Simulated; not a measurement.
## Si: the effect of functional

Crystal: Si.

```
Si
1.0
    -1.59370    1.59370    1.29338
     1.59370   -1.59370    1.29338
     1.59370    1.59370   -1.29338
Si
1
Direct
  0.00000 0.00000 0.00000
```

This isn't the form of Si at room conditions, which is diamond.

The cell isn't the ideal one: volume scaled by 0.94.

Alike in all runs:

| Quantity | Value |
| --- | --- |
| Program | unnamed code |
| Task | single point |
| Potentials or basis | all-electron LAPW, scalar-relativistic |
| Basis error allowed | 0.001 eV/atom |
| k mesh | 13 × 13 × 13 |
| Occupations | fermi-dirac, width 0.05 eV |
| Spin | no spin polarisation |

Problem. One run gave: pressure 8.2 GPa. Which functional did it use?
A. PBEsol
B. r2SCAN
C. LDA

Solution. A.

```csv
functional,cutoff,pressure (GPa)
LDA,164 eV (chosen from the basis error),6.7
PBEsol,163 eV (chosen from the basis error),8.2
r2SCAN,163 eV (chosen from the basis error),6.7
```

Wall times: LDA single point, 8.2 s; PBEsol single point, 8.4 s; r2SCAN single point, 10 s. They ran on one thread of Arm Neoverse N1. Each time covers all that its run computed. The hosts were shared, and the program was a development build.
